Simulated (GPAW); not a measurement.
Runs of GPAW 26.7.0 on InP. Symmetry: P6_3mc, No. 186, hexagonal system. Conventional cell: a = 4.168 Å, b = 4.168 Å, c = 6.840 Å, α = 90.00°, β = 90.00°, γ = 120.00°. In (site symmetry 3m) is surrounded by 4 P at 2.55 to 2.56 Å. P (site symmetry 3m) has 4 In at 2.55 to 2.56 Å as nearest neighbours. Measurements of this composition are mostly on another form, of space group No. 216.

```tsv
task	level	potentials or basis	spin	cell	band path	band points	spin axis theta (degrees)	spin axis phi (degrees)	optimizer	gap on the mesh (eV)	pressure (GPa)	largest force (eV/Å)
band structure	optPBE-vdW	GPAW PAW data sets (gpaw-data 1.2.1), pw	SOC, no magnetisation	as given	GMKGALHA,LM,KH	100	0	0	-	0.63	-	0.02
relaxation of cell and atoms	r2SCAN	GPAW PAW data sets (gpaw-data 1.2.1), pw	off	relaxed	-	-	-	-	LBFGS	1.08	0.0	0.01
band structure	LDA	the program's PAW data sets (release 1.2.1) made for this functional, pw	SOC, no magnetisation	as given	GMKGALHA,LM,KH	60	54.7	45	-	(a)	-2.9	-
single point	TB-mBJ	GPAW PAW data sets for LDA (gpaw-data 1.2.1), pw	off	as given	-	-	-	-	-	1.60	-	-
relaxation of cell and atoms	r2SCAN+D4	GPAW PAW data sets (gpaw-data 1.2.1), pw	off	relaxed	-	-	-	-	BFGS	1.15	0.0	0.01
band structure	OLYP	PAW data sets generated in the run's folder for this functional, pw	SOC, no magnetisation	as given	GMKGALHA,LM,KH	100	90	0	-	0.94	2.6	-
relaxation of cell and atoms	PBEsol+D3(BJ)	PAW data sets generated in the run's folder for this functional, pw	off	relaxed to -1 GPa	-	-	-	-	BFGS	(b)	-0.9	-
band structure	M06-L	GPAW PAW data sets (gpaw-data 1.2.1), pw	SOC, no magnetisation	as given	GMKGALHA,LM,KH	100	54.7	45	-	1.17	-0.1	0.02
```

Alike in all rows: k mesh 5 × 5 × 3; cutoff (eV) 600; smearing fermi-dirac 0.05 eV.

Question: Estimate the missing entries.

Answer: (a) 0.38; (b) 0.73.

Caveats: the PAW data sets were made with another functional, which shifts forces and pressure a little (some runs); spin-orbit coupling was added after a scalar SCF, so levels and gaps hold it while energy, forces, pressure and moments don't (some runs); this program's spin-orbit splittings come out too wide for heavy elements (some runs); spin-orbit coupling is left out, which moves the levels of the heavy elements (some runs); the real-space grid changes only in steps as the cell moves (some runs); the relaxation stopped at its first step, so nothing moved (some runs); a model potential gives levels but no total energy (some runs).

A k mesh can miss the band edges, and rows without SOC leave out spin-orbit coupling on In.

Runs at the PBE level aren't shown here.

Run times: 8 timed runs behind this (inputs of 4 atoms) needed 67 s to 13 min of wall time each (median 2.6 min), on one thread of various AMD EPYC and Arm Neoverse processors. Among them: PBEsol+D3(BJ) cell relaxation, 67 s; r2SCAN cell relaxation, 90 s; LDA band structure, 2.2 min; optPBE-vdW band structure, 3.1 min; r2SCAN+D4 cell relaxation, 5.2 min; M06-L band structure, 13 min. Each time covers all that its run computed. The hosts were shared with other jobs.
